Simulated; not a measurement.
# ZnSnP2: the cost of one run

Computed with an electronic-structure code (DFT PBE, scalar-relativistic, plane waves, PAW, unless a step's input says otherwise).

## (1) The starting structure

It takes space group P-4m2 (No. 115, tetragonal). The conventional cell has a = 4.004 Å, b = 4.004 Å, c = 5.623 Å, α = 90.00°, β = 90.00°, γ = 90.00°. Zn (site symmetry -4m2) has 4 P at 2.37 Å as nearest neighbours. Sn (site symmetry -4m2) is surrounded by 4 P at 2.52 Å. P (site symmetry 2mm) is surrounded by 2 Zn at 2.37 Å and 2 Sn at 2.52 Å.

Structure file:

```xyz
4
Lattice="4.0039 0.0000 0.0000 0.0000 4.0039 0.0000 0.0000 0.0000 5.6232" Properties=species:S:1:pos:R:3 pbc="T T T"
Zn    0.0000    0.0000    0.0000
Sn    2.0020    2.0020    2.8116
P     0.0000    2.0020    1.2768
P     2.0020    0.0000    4.3464
```

Source of the structure: the Materials Project (structure only).

## (2) Probe: one point at the start

File input.yaml:

```yaml
crystal:
  lattice:
    - [4.0039019, 0.0, 0.0]
    - [0.0, 4.0039019, 0.0]
    - [0.0, 0.0, 5.6231777]
  atoms:
    - { symbol: Zn, position: [0.0, 0.0, 0.0] }
    - { symbol: Sn, position: [0.5, 0.5, 0.5] }
    - { symbol: P, position: [0.0, 0.5, 0.22706439] }
    - { symbol: P, position: [0.5, 0.0, 0.77293561] }
basis:
  ecutwfc: 420
kpoints:
  mp_grid: { grid: [4, 4, 4] }
hamiltonian:
  xc: pbe
scf:
  occupations: { method: gaussian, width: 0.1 }
output:
  forces: true
  stress: true
  eigenvalues: true
```

Run with:

```
$ dft run input.yaml --threads 4 --pin off --max-ram 5120MiB --backend cpu --events-out ev --progress --plain --runs-dir out
```

What time and memory should one allow on 4 threads of Arm Neoverse V2, shared host?

About 1.1 s, with a peak of 0.34 GiB.
